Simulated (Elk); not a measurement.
# BeSe under changes of volume

One of the cells (16.290 Å³/atom); the others are scaled copies at fixed shape and fractional positions:

```
CELL_PARAMETERS angstrom
0.00000 2.53500 2.53500
2.53500 0.00000 2.53500
2.53500 2.53500 0.00000
ATOMIC_POSITIONS crystal
Se 0.75000 0.75000 0.75000
Be 0.00000 0.00000 0.00000
```

| Quantity | Value |
| --- | --- |
| Program | Elk 11.2.3 (patched build) |
| Functional | PBEsol |
| Potentials or basis | APW+lo converged |
| rgkmax | 10 |
| k mesh | 9 × 9 × 9 |
| Occupations | fermi-dirac, width 0.05 eV |
| Spin | no spin polarisation |

```csv
volume (Å³/atom),energy over the lowest point (meV/atom),gap on the mesh (eV)
15.313,?,?
15.639,25.08,2.38
15.965,13.08,2.43
16.290,5.14,2.47
16.616,0.89,2.52
16.942,0.00,2.56
17.268,2.17,2.60
```

Question: What does the run at 15.313 Å³/atom give?

Answer: Energy over the lowest point 41.56 meV/atom; gap on the mesh 2.33 eV.

Worked out: A Birch-Murnaghan fit of order 3 (a polynomial in V^(-2/3)) to the other rows has its minimum at 16.87 Å³/atom with B0 = V·E''(V) = 80 GPa and B' = 3.8. It gives 41.56 meV/atom at 15.313 Å³/atom, against the run's 41.56. A straight line through the other rows of the gap, of slope 2.22 eV per unit of ln V, extrapolates to 2.34 eV, against the run's 2.33.

Energies are extrapolated to zero smearing.

Caveats: an odd mesh through Γ misses points on the zone boundary, where band edges often lie; some core charge leaks from the spheres. Spin-orbit coupling on Se is left out.

Cost: 7 timed runs behind this (PBEsol equation of state; inputs of 2 atoms) took 2.9 to 4 min of wall time each (median 3 min), on 2 threads of Arm Neoverse V2. Launch command: `OMP_NUM_THREADS=2 elk`. The hosts were shared with other jobs, which can slow a run.
